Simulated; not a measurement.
# Al2Au: the effect of target pressure

Al2Au:

```
CELL_PARAMETERS angstrom
0.00000 3.00000 3.00000
3.00000 0.00000 3.00000
3.00000 3.00000 0.00000
ATOMIC_POSITIONS crystal
Au 0.00000 0.00000 0.00000
Al 0.75000 0.75000 0.75000
Al 0.25000 0.25000 0.25000
```

Alike in all runs:

| Item | Value |
| --- | --- |
| Program | unnamed code |
| Task | relaxation of cell and atoms |
| Functional | PBEsol |
| Potentials or basis | built-in PAW |
| Cutoff | 420 eV (not typed: the program's choice for these potentials) |
| k mesh | 8 × 8 × 8 |
| Occupations | fermi-dirac, width 0.05 eV |
| Spin | no spin polarisation |

Each run relaxes the cell or the atoms first.

| target pressure | relaxed volume (Å³/atom) |
| --- | --- |
| 0 GPa | ? |
| 2 GPa | 17.71 |
| 5 GPa | 17.31 |
| 10 GPa | 16.74 |
| 20 GPa | 15.83 |
| 30 GPa | 15.14 |

What does the run with target pressure 0 GPa give?

Relaxed volume 18.01 Å³/atom.

Worked out: In Murnaghan's law V^(-B') rises as a straight line in P. The other rows fit best with B' = 4.3, V0 = 18.01 Å³/atom and B0 = 116 GPa, which gives 18.01 Å³/atom at 0 GPa, against the run's 18.01.

Caveats: the plane-wave basis is chosen anew once the cell has moved, so the energies of steps on either side of that aren't comparable; the PAW data sets come from PBE, with cores solved anew for the run's functional, which leaves a small shift of forces and pressure; the volume moved by over 15 % (some runs).

Cost: 6 timed runs behind this (PBEsol cell relaxation; inputs of 3 atoms) took 3.4 to 6.3 s of wall time each (median 4.5 s), on 2 threads of Arm Neoverse V2. Launch command: `dft run input.yaml --threads 2 --pin off --max-ram 5632MiB --backend cpu --events-out ev --progress --plain --runs-dir out`. The hosts were shared with other jobs. The program was a development build.
